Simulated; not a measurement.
**Al2O3: relaxation of cell and atoms with LDA**

Al2O3:

```
CELL_PARAMETERS angstrom
4.61378 0.00000 0.00000
0.00000 9.56328 0.00000
0.00000 0.00000 3.11986
ATOMIC_POSITIONS crystal
Al 0.98298 0.82457 0.00000
Al 0.01702 0.17543 0.00000
Al 0.48297 0.67543 0.50000
Al 0.51702 0.32457 0.50000
O 0.50000 0.50000 0.50000
O 0.12363 0.75305 0.50000
O 0.37637 0.25305 0.00000
O 0.62364 0.74695 0.00000
O 0.00000 0.00000 0.00000
O 0.87636 0.24695 0.50000
```

Measurements of this composition are mostly on another form, of space group No. 167.

* Program: an electronic-structure code
* Task: relaxation of cell and atoms
* Functional: LDA
* Potentials or basis: built-in PAW
* Cutoff: 420 eV (not typed: the program's choice for these potentials)
* k mesh: 5 × 3 × 7
* Occupations: fermi-dirac, width 0.05 eV
* Spin: no spin polarisation
* Target pressure: 30 GPa
* Target pressure (GPa): 30

```
Relaxed volume                                         : 9.76 Å³/atom
Relaxed cell                                           : a = 3.555 Å, b = 9.282 Å, c = 2.958 Å, α = 90.00°, β = 90.00°, γ = 90.00°
Space group after relaxing (to 0.05 Å)                 : Immm (No. 71)
Energy change on relaxing (the enthalpy is what falls) : +113.4 meV/atom
Ionic steps                                            : 18
Pressure after relaxing                                : 30.0 GPa
Band gap on the k mesh                                 : 4.82 eV, indirect (least direct gap 4.83 eV)
```

Step by step:
```tsv
step	energy change (eV)	largest force (eV/Å)	volume (Å³)
1	0.0000	0.2026	137.66
2	0.0515	0.1942	122.59
3	1.5590	1.0168	108.88
4	1.6339	1.1380	106.03
5	1.7516	1.1168	102.86
6	1.8364	0.7491	99.76
7	2.0727	1.0662	96.00
8	1.5490	0.6824	96.55
9	1.2376	0.4050	97.25
10	1.0414	0.0416	97.86
11	0.9175	0.1663	98.54
12	1.0053	0.0038	98.04
13	1.0509	0.0018	98.04
14	1.1314	0.0040	97.58
15	1.1280	0.0011	97.60
16	1.1304	0.0014	97.60
17	1.1336	0.0001	97.59
18	1.1337	0.0001	97.59
```

Final structure:
```xyz
10
Lattice="3.5548 0.0000 0.0000 0.0000 9.2819 0.0000 0.0000 0.0000 2.9576" Properties=species:S:1:pos:R:3 pbc="T T T"
Al    3.5547    7.6686    0.0000
Al    0.0000    1.6132    0.0000
Al    1.7774    6.2542    1.4788
Al    1.7774    3.0277    1.4788
O     1.7774    4.6409    1.4788
O     0.0000    6.6638    1.4788
O     1.7774    2.0229    0.0000
O     1.7774    7.2590    0.0000
O     0.0000    0.0000    0.0000
O     3.5548    2.6180    1.4788
```

Levels at points of the mesh, in eV from the valence-band top:
```csv
k point,band 22,band 23,band 24,band 25,band 26,band 27
"(0.00, 0.00, 0.00)",-0.42,-0.07,-0.01,4.82,6.86,7.52
```

Run time: 40 s on 4 threads of Arm Neoverse V1 (shared host), peak memory 0.47 GiB.

Caveat: the volume moved by over 15 %; odd divisions of the mesh miss points on the zone boundary, where band edges often lie, so the gap on the mesh can be too wide; the plane-wave basis is chosen anew once the cell has moved, so the energies of steps on either side of that aren't comparable; the pressure holds a Pulay correction of +1.0 GPa for the finite cutoff; the PAW data sets come from PBE, with cores solved anew for the run's functional, which leaves a small shift of forces and pressure. A k mesh can miss the band edges.
